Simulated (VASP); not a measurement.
# BaO (P1) in VASP: convergence with empty bands

Aim: find how far empty bands must go before the results for BaO settle, at r2SCAN. This setting moves, with any that are tied to it; all else stays.

Everything below comes from runs of VASP 6.6.1. Logs are shortened: lines on timing, memory, paths and dates and some standing lists are left out, and cuts for length are marked.

### 1 The cell of the first run

The typed cell holds 2 atoms: a = 3.889 Å, b = 3.889 Å, c = 3.889 Å, α = 60.00°, β = 60.00°, γ = 60.00°.

The cell isn't the ideal one: atoms moved at random, drawn with an rms of 0.02 Å.

### 2 With empty bands 1

Contents of INCAR:

```
PREC     = Accurate       # precision mode
ENCUT    = 520            # plane-wave cutoff, eV
EDIFF    = 1E-6           # SCF threshold, eV
ISMEAR   = 0              # smearing method
SIGMA    = 0.02           # smearing width, eV
LREAL    = False          # projectors in reciprocal space
LASPH    = True           # aspherical terms in the spheres
NELM     = 100            # most SCF steps
ALGO     = Normal         # electronic algorithm
ISIF     = 2              # what is computed and relaxed
LWAVE    = False          # write WAVECAR
LCHARG   = False          # write CHGCAR
METAGGA  = R2SCAN         # meta-GGA
LMIXTAU  = True         
NBANDS   = 9              # bands
```

Contents of KPOINTS:

```
Automatic mesh
0
Gamma
  6 6 6
```

Contents of POSCAR:

```
BaO
1.0
    0.0000000000      2.7500000000      2.7500000000
    2.7500000000      0.0000000000      2.7500000000
    2.7500000000      2.7500000000      0.0000000000
Ba O
1 1
Direct
   -0.0047280000      0.0021960000      0.0044640000
    0.4970910000      0.5056410000      0.4986510000
```

Potentials or basis: VASP PAW PBE potentials, release 64 (Ba_sv, O).

The run is started by

```console
$ cat potpaw_PBE.64/Ba_sv/POTCAR potpaw_PBE.64/O/POTCAR > POTCAR
$ mpirun -np 1 vasp_std > vasp.out
```

OUTCAR:

```text
PREC = Accurate
   ENCUT = 520
   EDIFF = 1E-6
   ISMEAR = 0
   LREAL = False
   LASPH = True
   NELM = 100
   ISIF = 2
   METAGGA = R2SCAN

 Found    112 irreducible k-points:

 Following reciprocal coordinates:
            Coordinates               Weight
  0.000000  0.000000  0.000000      1.000000
  0.166667  0.000000  0.000000      2.000000
  0.000000  0.166667  0.000000      2.000000
  0.000000  0.000000  0.166667      2.000000
  0.166667  0.166667  0.166667      2.000000
  0.333333  0.000000  0.000000      2.000000
   k-points           NKPTS =    112   k-points in BZ     NKDIM =    112   number of bands    NBANDS=      9
   number of dos      NEDOS =    301   number of ions     NIONS =      2
   total plane-waves  NPLWV =  27000
   dimension x,y,z NGX =    30 NGY =   30 NGZ =   30
   dimension x,y,z NGXF=    60 NGYF=   60 NGZF=   60
   ions per type =               1   1
   NGX,Y,Z   is equivalent  to a cutoff of  12.82, 12.82, 12.82 a.u.
   NGXF,Y,Z  is equivalent  to a cutoff of  25.65, 25.65, 25.65 a.u.
 SYSTEM =  unknown system
   PREC   = accura    normal or accurate (medium, high low for compatibility)
   ISTART =      0    job   : 0-new  1-cont  2-samecut
   ICHARG =      2    charge: 1-file 2-atom 10-const
   ISPIN  =      1    spin polarized calculation?
   LNONCOLLINEAR =      F non collinear calculations
   LSORBIT =      F    spin-orbit coupling
   LASPH  =      T    aspherical Exc in radial PAW
   ENCUT  =  520.0 eV  38.22 Ry    6.18 a.u.   7.23  7.23  7.23*2*pi/ulx,y,z
   NELM   =    100;   NELMIN=  2; NELMDL= -5     # of ELM steps
   EDIFF  = 0.1E-05   stopping-criterion for ELM
   LREAL  =      F    real-space projection
   EDIFFG = 0.1E-04   stopping-criterion for IOM
   NSW    =      0    number of steps for IOM
   IBRION =     -1    ionic relax: 0-MD 1-quasi-New 2-CG
   NFREE  =      0    steps in history (QN), initial steepest desc. (CG)
   ISIF   =      2    stress and relaxation
   ISYM   =      2    0-nonsym 1-usesym 2-fastsym
   POTIM  = 0.5000    time-step for ionic-motion
   TEBEG  =    0.0;   TEEND  =   0.0 temperature during run
   PSTRESS=    0.0 pullay stress
   NELECT =      16.0000    total number of electrons
   NUPDOWN=      -1.0000    fix difference up-down
   EMIN   =  10.00;   EMAX   =-10.00  energy-range for DOS
   EFERMI =   0.00;   METHOD = LEGACY
   ISMEAR =     0;   SIGMA  =   0.02  broadening in eV -4-tet -1-fermi 0-gaus
   EFERMI_NEDOS =   21; number of points for ismear=-14 and -15
   IALGO  =     38    algorithm
   IMIX   =      4    mixing-type and parameters
     AMIX     =   0.40;   BMIX     =  1.00
     AMIX_MAG =   1.60;   BMIX_MAG =  1.00
  volume/ion in A,a.u.               =      20.80       140.34
  Fermi-wavevector in a.u.,A,eV,Ry     =   1.190617  2.249940 19.287200  1.417569
  Thomas-Fermi vector in A             =   2.326698
   LORBIT       =      0    0 simple, 1 ext, 2 COOP (PROOUT), +10 PAW based schemes
   METAGGA = R2SCAN    functional components
   LHFCALC =     F    Hartree Fock is set to
   AEXX    =    0.0000 exact exchange contribution
   IVDW    =     0    specifies the selected vdW correction
   LEPSILON=     F    determine dielectric tensor
   LRPA    =     F    only Hartree local field effects (RPA)
 non-spin polarized calculation
 Gauss-broadening in eV      SIGMA  =   0.02
  energy-cutoff  :      520.00
  volume of cell :       41.59
 maximum number of plane-waves:      1139
 NGX is ok and might be reduce to    30
   NGX = 15   NGY = 15   NGZ = 15

 number of electron      15.9999998 magnetization

 Free energy of the ion-electron system (eV)
  ---------------------------------------------------
  ext. energy  EPLUGINS =         0.00000000
  ---------------------------------------------------
  free energy    TOTEN  =       -37.80499814 eV

  energy without entropy =      -37.80499814  energy(sigma->0) =      -37.80499814

 E-fermi :   1.9477     XC(G=0): -10.2722

 val. band max:        1.8062145720   @ k =   0.5000   0.5000   0.0000
 cond. band min:       4.0387999047   @ k =   0.5000   0.5000   0.0000
 fundamental gap:      2.2325853327
 Fermi energy:         1.9477308874

 k-point     1 :       0.0000    0.0000    0.0000
  band No.  band energies     occupation
      1     -24.8792      2.00000
      2     -14.2455      2.00000
      3      -8.9147      2.00000
      4      -8.9146      2.00000
      5      -8.9144      2.00000
      6       1.3724      2.00000
      7       1.3726      2.00000
      8       1.3729      2.00000
      9       6.0290      0.00000

 k-point     2 :       0.1667    0.0000    0.0000
  band No.  band energies     occupation
      1     -24.8080      2.00000
      2     -14.4306      2.00000
      3      -8.9918      2.00000
      4      -8.9457      2.00000
      5      -8.9443      2.00000
      6       0.8558      2.00000
      7       1.0324      2.00000
      8       1.0340      2.00000
      9       6.6383      0.00000

 k-point     3 :       0.0000    0.1667    0.0000
  band No.  band energies     occupation
      1     -24.8080      2.00000
      2     -14.4305      2.00000
      3      -8.9915      2.00000
      4      -8.9458      2.00000
      5      -8.9446      2.00000
      6       0.8561      2.00000
      7       1.0325      2.00000
      8       1.0335      2.00000
      9       6.6385      0.00000

 k-point     4 :       0.0000    0.0000    0.1667
  band No.  band energies     occupation
      1     -24.8080      2.00000
      2     -14.4304      2.00000
      3      -8.9907      2.00000
      4      -8.9457      2.00000
      5      -8.9456      2.00000
      6       0.8569      2.00000
      7       1.0322      2.00000
      8       1.0324      2.00000
      9       6.6391      0.00000

 k-point     5 :       0.1667    0.1667    0.1667
  band No.  band energies     occupation
      1     -24.8080      2.00000
      2     -14.4306      2.00000
      3      -8.9920      2.00000
      4      -8.9457      2.00000
      5      -8.9441      2.00000
      6       0.8556      2.00000
      7       1.0324      2.00000
      8       1.0342      2.00000
      9       6.6382      0.00000

 k-point     6 :       0.3333    0.0000    0.0000
  band No.  band energies     occupation
      1     -24.6595      2.00000
      2     -14.8056      2.00000
      3      -9.1278      2.00000
      4      -9.0056      2.00000
      5      -9.0052      2.00000
      6       0.0728      2.00000
      7       0.4544      2.00000
      8       0.4553      2.00000
      9       6.8208      0.00000

 [... further k-points ...]

------------------------ aborting loop because EDIFF is reached ----------------------------------------

  FORCE on cell =-STRESS in cart. coord.  units (eV):
  Direction    XX          YY          ZZ          XY          YZ          ZX
  --------------------------------------------------------------------------------------
  -------------------------------------------------------------------------------------
  Total        0.9764044      0.9781008      0.9800311     -0.0000801      0.0003994      0.0002131
  in kB       37.6107720     37.6761141     37.7504690     -0.0030843      0.0153838      0.0082085
  external PRESSURE =      37.6791184 kB  Pullay stress =       0.0000000 kB

 VOLUME and BASIS-vectors are now :
 -----------------------------------------------------------------------------
  energy-cutoff  :      520.00
  volume of cell :       41.59
      direct lattice vectors                 reciprocal lattice vectors
     0.000000000  2.750000000  2.750000000    -0.181818182  0.181818182  0.181818182
     2.750000000  0.000000000  2.750000000     0.181818182 -0.181818182  0.181818182
     2.750000000  2.750000000  0.000000000     0.181818182  0.181818182 -0.181818182

 POSITION                                       TOTAL-FORCE (eV/Angst)
 -----------------------------------------------------------------------------------
      0.01831      2.74927      2.74304        -0.007369     -0.011779      0.015718
      2.76180      2.73829      2.75751         0.007369      0.011779     -0.015718
 -----------------------------------------------------------------------------------
    total drift:                               -0.000348     -0.000065      0.000361

  FREE ENERGIE OF THE ION-ELECTRON SYSTEM (eV)
  ---------------------------------------------------
  free  energy   TOTEN  =       -37.8049981384 eV

  energy  without entropy=      -37.8049981384  energy(sigma->0) =      -37.80499814
```

Run time: 2.6 min. Hardware: 1 thread of Intel Xeon Platinum 8488C (Sapphire Rapids), shared host; peak memory 0.21 GiB.

What came out:

```yaml
Free_energy: -37.8050 eV
Pressure: 3.8 GPa
Largest_force: 0.021 eV/Å
Band_gap_on_the_k_mesh: 2.23 eV, direct
```

### 3 With empty bands 2

INCAR, as its differences from that of step 2:

```diff
@@ -14,2 +14,2 @@
 LMIXTAU  = True         
-NBANDS   = 9              # bands
+NBANDS   = 10             # bands
```

KPOINTS is that of step 2.

POSCAR is that of step 2.

Potentials or basis: VASP PAW PBE potentials, release 64 (Ba_sv, O).

The run is started by

```console
$ cat potpaw_PBE.64/Ba_sv/POTCAR potpaw_PBE.64/O/POTCAR > POTCAR
$ mpirun -np 1 vasp_std > vasp.out
```

Wall time 3.1 min (1 thread of Intel Xeon Platinum 8488C (Sapphire Rapids), shared host); peak memory 0.21 GiB.

What came out:

* Free energy: -37.8050 eV
* Pressure: 3.8 GPa
* Largest force: 0.021 eV/Å
* Band gap on the k mesh: 2.23 eV, direct

### 4 With empty bands 3

INCAR, as its differences from that of step 3:

```diff
@@ -14,2 +14,2 @@
 LMIXTAU  = True         
-NBANDS   = 10             # bands
+NBANDS   = 11             # bands
```

KPOINTS is that of step 3.

POSCAR is that of step 3.

The run is started by

```console
$ cat potpaw_PBE.64/Ba_sv/POTCAR potpaw_PBE.64/O/POTCAR > POTCAR
$ mpirun -np 1 vasp_std > vasp.out
```

Run time: 3.3 min. Hardware: 1 thread of Intel Xeon Platinum 8488C (Sapphire Rapids), shared host; peak memory 0.21 GiB.

Results:

```yaml
Free_energy: -37.8050 eV
Pressure: 3.8 GPa
Largest_force: 0.021 eV/Å
Band_gap_on_the_k_mesh: 2.23 eV, direct
```

### 5 With empty bands 4

INCAR, as its differences from that of step 4:

```diff
@@ -14,2 +14,2 @@
 LMIXTAU  = True         
-NBANDS   = 11             # bands
+NBANDS   = 12             # bands
```

KPOINTS is that of step 4.

POSCAR is that of step 4.

The run is started by

```console
$ cat potpaw_PBE.64/Ba_sv/POTCAR potpaw_PBE.64/O/POTCAR > POTCAR
$ mpirun -np 1 vasp_std > vasp.out
```

Wall time 3.3 min (1 thread of Intel Xeon Platinum 8488C (Sapphire Rapids), shared host); peak memory 0.21 GiB.

What came out:

- Free energy: -37.8050 eV
- Pressure: 3.8 GPa
- Largest force: 0.021 eV/Å
- Band gap on the k mesh: 2.23 eV, direct

### 6 With empty bands 6

INCAR, as its differences from that of step 5:

```diff
@@ -14,2 +14,2 @@
 LMIXTAU  = True         
-NBANDS   = 12             # bands
+NBANDS   = 14             # bands
```

KPOINTS is that of step 5.

POSCAR is that of step 5.

Potentials or basis: VASP PAW PBE potentials, release 64 (Ba_sv, O).

The run is started by

```console
$ cat potpaw_PBE.64/Ba_sv/POTCAR potpaw_PBE.64/O/POTCAR > POTCAR
$ mpirun -np 1 vasp_std > vasp.out
```

Wall time 3.7 min (1 thread of Intel Xeon Platinum 8488C (Sapphire Rapids), shared host); peak memory 0.22 GiB.

Results:

- Free energy: -37.8050 eV
- Pressure: 3.8 GPa
- Largest force: 0.021 eV/Å
- Band gap on the k mesh: 2.23 eV, direct

### 7 With empty bands 10

INCAR, as its differences from that of step 6:

```diff
@@ -14,2 +14,2 @@
 LMIXTAU  = True         
-NBANDS   = 14             # bands
+NBANDS   = 18             # bands
```

KPOINTS is that of step 6.

POSCAR is that of step 6.

The run is started by

```console
$ cat potpaw_PBE.64/Ba_sv/POTCAR potpaw_PBE.64/O/POTCAR > POTCAR
$ mpirun -np 1 vasp_std > vasp.out
```

Wall time 5.3 min (1 thread of Intel Xeon Platinum 8488C (Sapphire Rapids), shared host); peak memory 0.22 GiB.

What came out:

```yaml
Free_energy: -37.8050 eV
Pressure: 3.8 GPa
Largest_force: 0.021 eV/Å
Band_gap_on_the_k_mesh: 2.23 eV, direct
```

### 8 With empty bands 16

INCAR, as its differences from that of step 7:

```diff
@@ -14,2 +14,2 @@
 LMIXTAU  = True         
-NBANDS   = 18             # bands
+NBANDS   = 24             # bands
```

KPOINTS is that of step 7.

POSCAR is that of step 7.

The run is started by

```console
$ cat potpaw_PBE.64/Ba_sv/POTCAR potpaw_PBE.64/O/POTCAR > POTCAR
$ mpirun -np 1 vasp_std > vasp.out
```

It took 6.3 min on 1 thread of Intel Xeon Platinum 8488C (Sapphire Rapids), shared host; peak memory 0.24 GiB.

It converged, with:

```yaml
Free_energy: -37.8050 eV
Pressure: 3.8 GPa
Largest_force: 0.021 eV/Å
Band_gap_on_the_k_mesh: 2.23 eV, direct
```

### 9 Summary

| empty bands | energy less the tightest run, at zero smearing (meV/atom) | SCF cycles | CPU time (s) | peak memory (GiB) |
| --- | --- | --- | --- | --- |
| 1 | 0.00 | 19 | 160 | 0.21 |
| 2 | 0.00 | 21 | 180 | 0.21 |
| 3 | 0.00 | 19 | 200 | 0.21 |
| 4 | 0.00 | 19 | 200 | 0.21 |
| 6 | 0.00 | 19 | 220 | 0.22 |
| 10 | 0.00 | 19 | 320 | 0.22 |
| 16 | 0.00 | 19 | 380 | 0.24 |

Against the tightest run, the energy stays within 1 meV/atom from 1 on. The tightest run that finished is the yardstick and may itself not be fully converged.

Caveats: the PAW data sets were made with another functional, which shifts forces and pressure a little; spin-orbit coupling is left out, which moves the levels of the heavy elements.
